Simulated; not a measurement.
A plane-wave DFT run (scalar-relativistic PAW potentials unless the input names others): input and command.

```yaml
crystal:
  lattice:
    - [2.7978466323, 0.0, 0.0]
    - [-1.3989233162, 2.4230062594, 0.0]
    - [0.0, 0.0, 4.2350707407]
  atoms:
    - { symbol: Ni, position: [0.0, 0.0, 0.5] }
    - { symbol: O, position: [0.6666666667, 0.3333333333, 0.7252571085] }
    - { symbol: O, position: [0.3333333333, 0.6666666667, 0.2747428915] }
basis:
  ecutwfc: "400 K"
kpoints:
  mp_grid: { grid: [12, 12, 6] }
hamiltonian:
  xc: pbe
  dispersion: d3bj
  hubbard: { sites: [{ species: Ni, l: d, u_eff: 6.2 }] }
scf:
  occupations: { method: gaussian, width: 0.02 }
  max_iter: 75
output:
  forces: true
  eigenvalues: true
  stress: true
```

```bash
dft run input.yaml --threads 1 --pin off --max-ram 2560MiB --backend cpu --events-out ev --progress --plain --runs-dir out
```

Problem. Will this input run?

Solution. The program refuses it, because of a cutoff in the wrong unit (basis.ecutwfc: 420 → "400 K"). With the sound run's settings it is accepted.

Abridged log:
```
Error: inconsistent input (basis.ecutwfc, kpoints): the smallest per-k basis holds n_pw = 0 plane waves (k-point 1, counted from 0 among those solved) but the deck needs at least 16 band(s) per channel, and no run solves more bands than the smallest per-k basis has plane waves; raise basis.ecutwfc until the smallest per-k basis, which caps the automatic band count, holds at least 16 plane waves
```